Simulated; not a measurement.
Input for the program (plane-wave DFT, PAW):

```yaml
crystal:
  lattice:
    - [-2.2691305801, 2.2691305801, 3.3985222381]
    - [2.2691305801, -2.2691305801, 3.3985222381]
    - [2.2691305801, 2.2691305801, -3.3985222381]
  atoms:
    - { symbol: B, position: [0.75, 0.25, 0.5] }
    - { symbol: P, position: [0.0, 0.0, 0.0] }
    - { symbol: O, position: [0.385327045, 0.251579619, 0.3830550702] }
    - { symbol: O, position: [0.748420381, 0.1314754512, 0.133747426] }
    - { symbol: O, position: [0.8685245488, 1.0022719748, 0.6169449298] }
    - { symbol: O, position: [-0.0022719748, 0.614672955, 0.866252574] }
basis:
  ecutwfc: 420
kpoints:
  mp_grid: { grid: [8, 8, 8] }
hamiltonian:
  xc: pbe
scf:
  occupations: { method: gaussian, width: 0.02 }
output:
  forces: true
  stress: true
  eigenvalues: true
relax:
  adjacent_minimum: "off"
  f_tol: 0.01
  max_steps: 30
  cell: { stress_tol: 0.1, fix: [volume] }
```

Launched with
```bash
dft run input.yaml --threads 1 --pin off --max-ram 2560MiB --backend cpu --events-out ev --progress --plain --runs-dir out
```

Level of theory: DFT PBE, scalar-relativistic, plane waves, PAW.

Abridged output (final results; tables in files aren't shown):

```
SCF 7 converged in 5 iterations: F = -3185.115302 eV  dr2 = 6.47e-11
SCF converged after 5 iterations
Free energy (F): -3185.115302 eV
Harris-Foulkes:  -3185.115302 eV  (|F-HF|=1.07e-9)
Internal energy: -3185.115302 eV  (E = F + TS)
E sigma→0 (E₀):  -3185.115302 eV
Fermi energy:    5.382288 eV
--- Per-component energies (eV) ---
  E_band       = -172.699444
  E_kinetic    = 835.600771
  E_local      = -2156.849207  (includes V_loc(G=0)·N_el)
  E_nonlocal   = 233.199838
  E_hartree    = 774.167636
  E_xc         = -389.203018
  E_vxc        = -476.173310  (∫ρ·V_xc dr)
  E_paw        = -1283.254545  (= ΣΔE_a)
  E_vpaw       = -156.823083  (= ΣTr[D̂ρ^β])
  E_aug_tail   = 0.010156  (compensation charges beyond the density's cutoff)
  E_ewald      = -1198.786933
  E_smearing   =  0.000000  (= −TS)
--- Forces (eV/Å), atoms counted from 1 ---
  atom   1  B      0.00000000     0.00000000     0.00000000
  atom   2  P      0.00000000     0.00000000     0.00000000
  atom   3  O     -0.00037001    -0.00015584     0.00012970
  atom   4  O     -0.00015584     0.00037001    -0.00012970
  atom   5  O      0.00037001     0.00015584     0.00012970
  atom   6  O      0.00015584    -0.00037001    -0.00012970
--- Stress (GPa, compression-positive) ---
       -3.009369       0.000001       0.000000
       -0.000001      -3.009369       0.000000
        0.000000       0.000000      -3.083207
  P = ⅓ Tr σ = -3.0340 GPa (-30.340 kbar)
--- Band table (eV; the first three rows and the last of 78) ---
  k-point 0: bands = ["-18.9548", "-15.8426", "-15.8426", "-15.6625", "-9.1359", "-5.0709", "-5.0709", "-4.5369", "-1.1530", "-0.2884", "0.5527", "0.5527", "0.6639", "0.7074", "1.8476", "1.8476", "8.9004", "10.3519", "11.8717", "11.8717", "12.6718", "15.6535"]
  k-point 1: bands = ["-18.8747", "-16.0030", "-15.8519", "-15.6824", "-8.9244", "-5.2175", "-4.9524", "-4.4154", "-1.2280", "-0.2228", "0.2230", "0.4910", "0.5209", "0.9029", "1.8208", "1.8559", "9.2655", "10.4722", "11.5744", "11.9614", "12.9224", "15.2713"]
  k-point 2: bands = ["-18.6460", "-16.4081", "-15.8720", "-15.7350", "-8.3646", "-5.5682", "-4.6385", "-4.1826", "-1.4033", "-0.3118", "-0.0781", "0.0768", "0.4304", "1.1718", "1.7461", "1.8641", "10.1038", "10.7186", "11.2625", "12.3038", "13.2151", "14.8840"]
  k-point 77: bands = ["-18.0963", "-17.1191", "-15.9243", "-15.9243", "-6.6156", "-6.2223", "-4.2210", "-4.2210", "-1.0189", "-0.6901", "-0.4568", "-0.4568", "-0.0538", "0.1851", "1.8279", "1.8279", "11.3485", "11.5851", "11.7520", "11.7520", "13.9785", "15.1768"]
--- Relaxed structure (6 steps of the walk, 5 accepted, 1 SCFs on fresh bases) ---
  F+E_penalty+E_count = -3185.11530159 eV   max|allowed force component| = 3.700e-4 eV/Å   (the final SCF, on the basis selected at the relaxed cell)
  cell:  # Å, volume = 69.9953 Å³
    - [-2.27607092, 2.27607092, 3.37782785]
    - [2.27607092, -2.27607092, 3.37782785]
    - [2.27607092, 2.27607092, -3.37782785]
  atoms:
    - { symbol: B, position: [0.75, 0.25000000, 0.49999999] }
    - { symbol: P, position: [0.0, 0.0, 0.0] }
    - { symbol: O, position: [0.38486991, 0.24375765, 0.37480705] }
    - { symbol: O, position: [0.75624234, 0.13104939, 0.14111225] }
    - { symbol: O, position: [0.86895060, 1.01006285, 0.62519294] }
    - { symbol: O, position: [-0.01006285, 0.61513008, 0.85888774] }
```

The relaxation met its thresholds.

The run took 2.1 min on 1 thread of Arm Neoverse V1 (shared host), peak memory 0.42 GiB.